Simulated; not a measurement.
PbS:

```
Pb S
1.0
     2.11266    1.21975    3.45192
    -2.11266    1.21975    3.45192
     0.00000   -2.43949    3.45192
Pb S
1 1
Cartesian
  0.0000 0.0000 10.1545
  0.0000 0.0000 4.9193
```

The cell is a database's computed one.

```yaml
Program: an electronic-structure code
Task: relaxation of cell and atoms
Functional: HF
Potentials_or_basis: built-in PAW
Cutoff: "420 eV (not typed: the program's choice for these potentials)"
k_mesh: 4 × 4 × 4
Occupations: fermi-dirac, width 0.05 eV
Spin: no spin polarisation
```

At the start: volume 26.69 Å³/atom.

Question: How do energy, volume and symmetry change on relaxing?

Answer: It ends after 14 steps and the volume is 32.07 Å³/atom (+20.2 %); space group R3m (No. 160, to 0.05 Å).

Step by step:
| step | energy change (eV) | largest force (eV/Å) | volume (Å³) |
| --- | --- | --- | --- |
| 1 | 0.0000 | 0.0206 | 53.37 |
| 2 | -0.0937 | 0.0968 | 61.49 |
| 3 | -0.1074 | 0.0932 | 59.65 |
| 4 | -0.1103 | 0.1084 | 59.15 |
| 5 | -0.1198 | 0.0789 | 57.54 |
| 6 | -0.1523 | 0.0824 | 59.47 |
| 7 | -0.1742 | 0.0818 | 61.88 |
| 8 | -0.1787 | 0.0306 | 63.04 |
| 9 | -0.1791 | 0.0005 | 63.48 |
| 10 | -0.1791 | 0.0011 | 63.59 |
| 11 | -0.1854 | 0.0001 | 63.59 |
| 12 | -0.1857 | 0.0020 | 63.98 |
| 13 | -0.1857 | 0.0019 | 64.14 |
| 14 | -0.1859 | 0.0017 | 64.14 |

Final structure:
```
Pb S
1.0
     2.14541    1.23866    4.02286
    -2.14541    1.23866    4.02286
     0.00000   -2.47731    4.02286
Pb S
1 1
Direct
  0.00452 0.00452 0.00452
  0.45108 0.45108 0.45108
```

Caveat: the k mesh is coarse (spacing up to 0.46 Å⁻¹), so the values aren't converged, least of all with exact exchange; the volume moved by over 15 %; the plane-wave basis is chosen anew once the cell has moved, so the energies of steps on either side of that aren't comparable; the PAW data sets come from PBE, with cores solved anew for the run's functional, which leaves a small shift of forces and pressure.

The HF cell relaxation behind this (2 atoms in its input) needed 5 min on 2 threads of AMD EPYC 7R32 (Zen 2), with a peak memory of 0.98 GiB. The command was `dft run input.yaml --threads 2 --pin off --max-ram 5632MiB --backend cpu --events-out ev --progress --plain --runs-dir out`. The host was shared, so the time is rough. The program was a development build.
